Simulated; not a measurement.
AlN with Eu replacing Al: Gradients and hyperfine constants around a point defect

Defect: Eu replacing Al, cell charge -1, 32 atoms; a supercell of AlN (wurtzite type, P6_3mc) built from a structure deposited in the COD, with the ions relaxed around the defect (PBE).

Space group P3m1 (No. 156); a = 6.2260, c = 9.9620 Å, γ = 120.00°.

```
site  Wyckoff  site symmetry       x       y       z
  Eu       1a            3m.  0.0000  0.0000  0.0165
 Al2       1a            3m.  0.0000  0.0000  0.4850
 Al3       3d            .m.  0.0060  0.5030  0.9940
 Al4       3d            .m.  0.9968  0.4984  0.5019
 Al9       3d            .m.  0.1707  0.8292  0.2594
Al10       3d            .m.  0.1673  0.8327  0.7424
Al15       1c            3m.  0.6666  0.3333  0.2450
Al16       1c            3m.  0.6666  0.3333  0.7511
 N17       1a            3m.  0.0000  0.0000  0.2461
 N18       1a            3m.  0.0000  0.0000  0.6824
 N19       3d            .m.  0.0027  0.5013  0.1895
 N20       3d            .m.  0.9937  0.4969  0.6875
 N25       3d            .m.  0.1724  0.8276  0.4474
 N26       3d            .m.  0.1831  0.8169  0.9256
 N31       1c            3m.  0.6666  0.3333  0.4358
 N32       1c            3m.  0.6666  0.3333  0.9419
```

One atom of each set is listed.

Method: Kohn–Sham DFT, PBE, plane waves and PAW, scalar-relativistic, collinear spin, 420 eV cutoff, Γ-centred 4×4×2 k-points, Fermi–Dirac smearing 0.01 eV, cell charge -1. Start moments as typed (μB): 7 on each Eu, none on the rest.

Conventions: |V_zz| ≥ |V_yy| ≥ |V_xx|, η = (V_xx − V_yy)/V_zz, C_Q = eQV_zz/h.

Moments used: Q(153Eu) = 2412 mb; Q(14N) = 20.44 mb; Q(27Al) = 146.6 mb.

A_iso = (2μ₀/3) g_e μB g_N μN ρ_s(0)/(2S h), the Fermi-contact part, from the all-electron spin density at the nucleus; none is given for heavy atoms that carry spin.

The last gradient column comes from a run on the pure host: its own cell of 4 atoms at the same lattice, PBE, 12×12×7 k-points, ions relaxed with PBE. Small differences can come from the two k-meshes. Its pressure is 4 GPa.

(1) What gradients do the nuclei at and around the defect feel?

Answers

(1) The cell carries 7 unpaired electrons (S = 7/2).

```json
{"site": "Eu", "atoms alike": "1", "distance (Å)": "0.00", "V_zz (10²¹ V/m²)": "-13.34", "η": "0.00", "C_Q (MHz)": "-778", "V_zz (η) in the pure host": "Al 0.48 (0.00)", "m (μB)": "6.25", "A_iso (MHz)": "–"}
{"site": "N26", "atoms alike": "3", "distance (Å)": "2.17", "V_zz (10²¹ V/m²)": "-3.73", "η": "0.07", "C_Q (MHz)": "-1.84", "V_zz (η) in the pure host": "-0.017 (0.00)", "m (μB)": "-0.02", "A_iso (MHz)": "-0.4 (14N)"}
{"site": "N17", "atoms alike": "1", "distance (Å)": "2.29", "V_zz (10²¹ V/m²)": "-2.94", "η": "0.00", "C_Q (MHz)": "-1.45", "V_zz (η) in the pure host": "-0.017 (0.00)", "m (μB)": "-0.01", "A_iso (MHz)": "-0.1 (14N)"}
{"site": "Al9", "atoms alike": "3", "distance (Å)": "3.04", "V_zz (10²¹ V/m²)": "-1.15", "η": "0.23", "C_Q (MHz)": "-4.09", "V_zz (η) in the pure host": "0.48 (0.00)", "m (μB)": "0.00", "A_iso (MHz)": "3.2 (27Al)"}
{"site": "Al3", "atoms alike": "3", "distance (Å)": "3.12", "V_zz (10²¹ V/m²)": "2.33", "η": "0.12", "C_Q (MHz)": "8.27", "V_zz (η) in the pure host": "0.48 (0.00)", "m (μB)": "0.00", "A_iso (MHz)": "1.3 (27Al)"}
{"site": "Al10", "atoms alike": "3", "distance (Å)": "3.27", "V_zz (10²¹ V/m²)": "-0.89", "η": "0.67", "C_Q (MHz)": "-3.16", "V_zz (η) in the pure host": "0.48 (0.00)", "m (μB)": "0.00", "A_iso (MHz)": "0.3 (27Al)"}
{"site": "N18", "atoms alike": "1", "distance (Å)": "3.33", "V_zz (10²¹ V/m²)": "0.14", "η": "0.00", "C_Q (MHz)": "0.071", "V_zz (η) in the pure host": "-0.017 (0.00)", "m (μB)": "0.00", "A_iso (MHz)": "0.7 (14N)"}
{"site": "N19", "atoms alike": "3", "distance (Å)": "3.56", "V_zz (10²¹ V/m²)": "-0.47", "η": "0.20", "C_Q (MHz)": "-0.235", "V_zz (η) in the pure host": "-0.017 (0.00)", "m (μB)": "0.01", "A_iso (MHz)": "1.8 (14N)"}
{"site": "N32", "atoms alike": "1", "distance (Å)": "3.67", "V_zz (10²¹ V/m²)": "0.007", "η": "0.01", "C_Q (MHz)": "0.003", "V_zz (η) in the pure host": "-0.017 (0.00)", "m (μB)": "0.01", "A_iso (MHz)": "1.7 (14N)"}
{"site": "N31", "atoms alike": "1", "distance (Å)": "5.51", "V_zz (10²¹ V/m²)": "-0.25", "η": "0.00", "C_Q (MHz)": "-0.125", "V_zz (η) in the pure host": "-0.017 (0.00)", "m (μB)": "0.00", "A_iso (MHz)": "0.1 (14N)"}
{"site": "Al4", "atoms alike": "3", "distance (Å)": "5.75", "V_zz (10²¹ V/m²)": "-0.36", "η": "0.37", "C_Q (MHz)": "-1.26", "V_zz (η) in the pure host": "0.48 (0.00)", "m (μB)": "0.00", "A_iso (MHz)": "0.3 (27Al)"}
```

The nearest sites are listed, then the nearest (where missing) and the farthest of each element: 11 of 16 sites, with |V_zz| up to 1.52 on the others.

Against the pure host, among the host's own atoms, the gradient tensor moves most on N26 at 2.17 Å, by 3.74 along its most changed direction (V_zz from -0.017 to -3.73); on Al4, the farthest listed (5.75 Å), it moves by 0.77. On Al9 the largest value lies along another axis than in the host, so the two V_zz can't be compared directly.

The impurity has 4 N at 2.17–2.29 Å; also 1 N at 3.33 Å.

The defect repeats with the cell of 32 atoms, so it feels its images. Al3, N19, N32, N31 and Al4 lie about as near to a second image as to the first, so V_zz and η there (zeros too) aren't those beside a lone defect. The centre was started off its lattice site, so that it could distort. A uniform background compensates the cell's charge. Without spin–orbit coupling the gradients at and beside Eu can be off by some per cent, at some sites by far more. With a gap of 0.5 eV on this mesh, small gradients can still move by 0.1 × 10²¹ V/m² or more as the k-mesh gets denser. The cell keeps the host's lattice, and with the defect in it the PBE pressure is 10 GPa (in a charged cell this depends on the convention for the mean potential). Semilocal functionals spread defect spins too far and underestimate core polarisation. Measured constants also hold orbital terms, which on transition-metal ions can be as large as the contact part and opposite in sign. On Eu A_iso is a small difference of large parts, and can be wrong severalfold and even in sign.

The relaxation (6 steps) took 3.6 min of wall time (14 min of CPU time) and 2 GiB at its peak, on 4 threads of Arm Neoverse V2 (aarch64; 8 cores open to the job, memory cap 8.0 GiB, no GPU), a shared host with a load of 0.2 a core.
